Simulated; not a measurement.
Epitaxial strain in Cd2SeS: moduli and critical thickness

These are results of DFT PBEsol, scalar-relativistic, plane waves, PAW, not measurements. (420 eV cutoff, 6×6×4 k-mesh, Gaussian smearing of 0.02 eV, no spin polarisation)

The relaxed crystal:

```
CELL_PARAMETERS angstrom
4.20940 0.00000 0.00000
-2.10470 3.64545 0.00000
0.00000 0.00000 6.87381
ATOMIC_POSITIONS crystal
Cd 0.00000 0.00000 0.48876
Cd 0.33333 0.66667 0.01073
Se 0.33333 0.66667 0.62684
S 0.00000 0.00000 0.12167
```

The a-b plane is strained alike in both directions, as on a substrate, while c and the atoms relax within the symmetry that the strain leaves. Stress is positive in compression; energies are free energies at the smearing used, per atom.

```tsv
strain (%)	c (Å)	σ in plane (GPa)	ΔE (meV/atom)
-3.0	7.0623	2.79	13.70
-2.0	6.9995	1.85	6.09
-1.0	6.9364	0.92	1.55
+0.0	6.8738	0.02	0.00
+1.0	6.8097	-0.85	1.37
+2.0	6.7463	-1.68	5.55
+3.0	6.6815	-2.47	12.40
```

Question: Get the biaxial modulus twice, from the stresses and from the energies of the innermost pair.

Answer: From stress: M = −Δσ/Δε = (0.92 − (-0.85)) / 0.020 = 89 GPa. Two in-plane directions each store σε/2, so the energy density is Mε²: M = (mean ΔE)/(V ε²) = 1.46 meV / (26.370 Å³ × 0.010²) × 0.16022 GPa Å³/meV = 88 GPa. The two agree.

Question: How well does Mε², with M from the stresses, predict the outermost points?

Answer: 13.1 meV predicted against 13.7 computed at -3.0 %; 13.1 meV predicted against 12.4 computed at +3.0 %. The departures hold terms beyond second order and the noise of the energies.

Question: How does c respond, and up to what thickness can a film with 1 % or 2 % misfit stay coherent on a thick substrate?

Answer: c answers with ε_c = −0.92 ε. In an isotropic solid that ratio is 2ν/(1 − ν), so ν = r/(2 + r) = 0.32. A film of thickness h stores Mε²h per area, 8.9 mJ/m² per nm at 1 %. The Matthews–Blakeslee balance for pure edge misfit dislocations, h = b/(8πf(1 + ν)) × (ln(h/b) + 1), with b taken as the in-plane vector a = 4.21 Å, solved by iteration, gives 4.2 nm at f = 1 % and 1.4 nm at 2 %. This is an isotropic estimate in which the moduli cancel; the real Burgers vector, glide system, anisotropy and slow kinetics can shift it by a factor of a few, mostly upward.

Cost: 7 runs of about 4.1 core-minutes in all, on Arm Neoverse V2 (shared hosts).